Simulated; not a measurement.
Cell and atoms are relaxed with the symmetry kept. Start:

```cif
data_structure
_symmetry_space_group_name_H-M 'P6_3/mcm'
_symmetry_Int_Tables_number 193
_cell_length_a 7.5872
_cell_length_b 7.5872
_cell_length_c 5.2108
_cell_angle_alpha 90.000
_cell_angle_beta 90.000
_cell_angle_gamma 120.000
_cell_volume 259.77
loop_
_atom_site_label
_atom_site_type_symbol
_atom_site_symmetry_multiplicity
_atom_site_Wyckoff_symbol
_atom_site_fract_x
_atom_site_fract_y
_atom_site_fract_z
_atom_site_occupancy
Ti1 Ti 4 d 0.33333 0.66667 0.00000 1
Ti2 Ti 6 g 0.24973 0.00000 0.25000 1
Ge1 Ge 6 g 0.61056 0.00000 0.25000 1
```

All numbers below come from DFT PBE, scalar-relativistic, plane waves, PAW.

Cutoff 420 eV; k points 6×6×8 on the computed 16-atom cell (Γ-centred); Gaussian smearing, width 0.10 eV; no spin polarisation.

What does it relax to?

The volume rises by 0.01 Å³/atom to 16.24 Å³/atom, and the energy changes by under 0.1 meV/atom. Final structure:
```cif
data_structure
_symmetry_space_group_name_H-M 'P6_3/mcm'
_symmetry_Int_Tables_number 193
_cell_length_a 7.5834
_cell_length_b 7.5834
_cell_length_c 5.2176
_cell_angle_alpha 90.000
_cell_angle_beta 90.000
_cell_angle_gamma 120.000
_cell_volume 259.85
loop_
_atom_site_label
_atom_site_type_symbol
_atom_site_symmetry_multiplicity
_atom_site_Wyckoff_symbol
_atom_site_fract_x
_atom_site_fract_y
_atom_site_fract_z
_atom_site_occupancy
Ti1 Ti 4 d 0.33333 0.66667 0.00000 1
Ti2 Ti 6 g 0.25055 0.00000 0.25000 1
Ge1 Ge 6 g 0.61051 0.00000 0.25000 1
```

Cost: 1 run of about 8.1 core-minutes, on Intel Xeon Processor @ 2.70GHz (shared hosts).